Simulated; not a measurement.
The system is ZnSnO3.

```
Sn Zn O
1.0
     2.67545    1.54467    4.74148
    -2.67545    1.54467    4.74148
     0.00000   -3.08934    4.74148
Sn Zn O
2 2 6
Direct
  0.50184 0.50184 0.50184
  0.00184 0.00184 0.00184
  0.78407 0.78407 0.78407
  0.28407 0.28407 0.28407
  0.39277 0.10711 0.71281
  0.71281 0.39277 0.10711
  0.10711 0.71281 0.39277
  0.21281 0.60711 0.89277
  0.60711 0.89277 0.21281
  0.89277 0.21281 0.60711
```

The cell comes from a database or a generator and needn't be the stable form of this composition.

Base run:

```yaml
Program: an electronic-structure code
Functional: PBE
Potentials_or_basis: all-electron LAPW, scalar-relativistic
Cutoff: 375 eV (chosen from the basis error)
Basis_error_allowed: 0.002 eV/atom
k_mesh: 6 × 6 × 6
Occupations: fermi-dirac, width 0.05 eV
Spin: no spin polarisation
```

Its results: band gap on the k mesh 1.08 eV, direct; pressure -0.8 GPa; largest force 0.037 eV/Å.

Q: The run is repeated on the same cell with these changes: functional from PBE to LDA. What comes out?

A: Band gap on the k mesh 0.99 eV, direct; pressure -12.4 GPa; largest force 0.098 eV/Å.

LDA binds more tightly than PBE, so the same cell stands under less pressure.

Caveats: spin-orbit coupling is left out, which moves the levels of the heavy elements.

Wall times with 10 atoms in the input: LDA band structure, 31 s; PBE band structure, 36 s. They ran on 8 threads of Intel Xeon Platinum 8488C (Sapphire Rapids). The times give a sense of scale, and aren't a controlled comparison. The hosts were shared, so the times are rough. The program was a development build.
